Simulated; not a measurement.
**NiSb (Breithauptite): the effect of functional**

NiSb (Breithauptite):

```
Sb Ni
1.0
     3.92800    0.00000    0.00000
    -1.96400    3.40175    0.00000
     0.00000    0.00000    5.12000
Sb Ni
2 2
Cartesian
  1.9640 1.1339 3.8400
  0.0000 2.2678 1.2800
  0.0000 0.0000 2.5600
  0.0000 0.0000 0.0000
```

Alike in all runs:

* Program: an electronic-structure code
* Task: band structure
* Potentials or basis: all-electron LAPW, scalar-relativistic
* Basis error allowed: 0.002 eV/atom
* k mesh: 8 × 8 × 5
* Occupations: fermi-dirac, width 0.05 eV
* Spin: collinear spin, ferromagnetic start
* Starting moments: [0.0, 0.0, 1.0, 1.0] μB

| functional | cutoff | pressure (GPa) |
| --- | --- | --- |
| PBEsol | 269 eV (chosen from the basis error) | -2.0 |
| LDA | 270 eV (chosen from the basis error) | -5.5 |
| r2SCAN | 269 eV (chosen from the basis error) | ? |

What does the run with functional r2SCAN give?

Pressure 0.1 GPa.

Caveats: the starting moments weren't kept.

Runs at the PBE level aren't shown here.

Wall times with 4 atoms in the input: LDA band structure, 30 s; PBEsol band structure, 31 s; r2SCAN band structure, 46 s. They ran on 4 threads of Arm Neoverse V1. This isn't a like-for-like benchmark. The hosts were shared, and the program was a development build.
